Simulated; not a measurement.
The system is MgSc.

```xyz
2
Lattice="3.5965 0.0000 0.0000 0.0000 3.5965 0.0000 0.0000 0.0000 3.5965" Properties=species:S:1:pos:R:3 pbc="T T T"
Sc    1.7982    1.7982    1.7982
Mg    0.0000    0.0000    0.0000
```

The cell comes from a database or a generator and needn't be the stable form of this composition.

```yaml
Program: an electronic-structure code
Task: single point
Functional: PBE
Potentials_or_basis: built-in PAW
Cutoff: "420 eV (not typed: the program's choice for these potentials)"
k_mesh: 7 × 7 × 7
Occupations: fermi-dirac, width 0.05 eV
Spin: no spin polarisation
```

On this cell: pressure 0.0 GPa; largest force zero by symmetry; band gap on the k mesh none (metal or under the smearing width).

The same run follows on a disturbed copy (atoms moved at random, drawn with an rms of 0.05 Å):

```xyz
2
Lattice="3.5965 0.0000 0.0000 0.0000 3.5965 0.0000 0.0000 0.0000 3.5965" Properties=species:S:1:pos:R:3 pbc="T T T"
Sc    1.8203    1.7581    1.8226
Mg    0.0126    0.0211   -0.0119
```

Question: What does the disturbed cell give?

Answer: The energy (extrapolated to zero smearing) moves by +5.0 meV/atom; pressure 0.1 GPa; largest force 0.278 eV/Å; band gap on the k mesh none (metal or under the smearing width).

Forces in eV/Å, atoms in the order of the input:
```
Sc  -0.037  0.236 -0.141
Mg   0.037 -0.236  0.141
```

Stress tensor (GPa, compression positive):
```
 0.09 -0.02  0.01
-0.02  0.03 -0.07
 0.01 -0.07  0.07
```

Cost: of two timed runs behind this (PBE single point; inputs of 2 atoms), the shorter took 1.2 s of wall time and the longer 5 s, on 2 threads of Arm Neoverse V2. Launch command: `dft run input.yaml --threads 2 --pin off --max-ram 5120MiB --backend cpu --events-out ev --progress --plain --runs-dir out`. The hosts were shared, and the program was a development build.
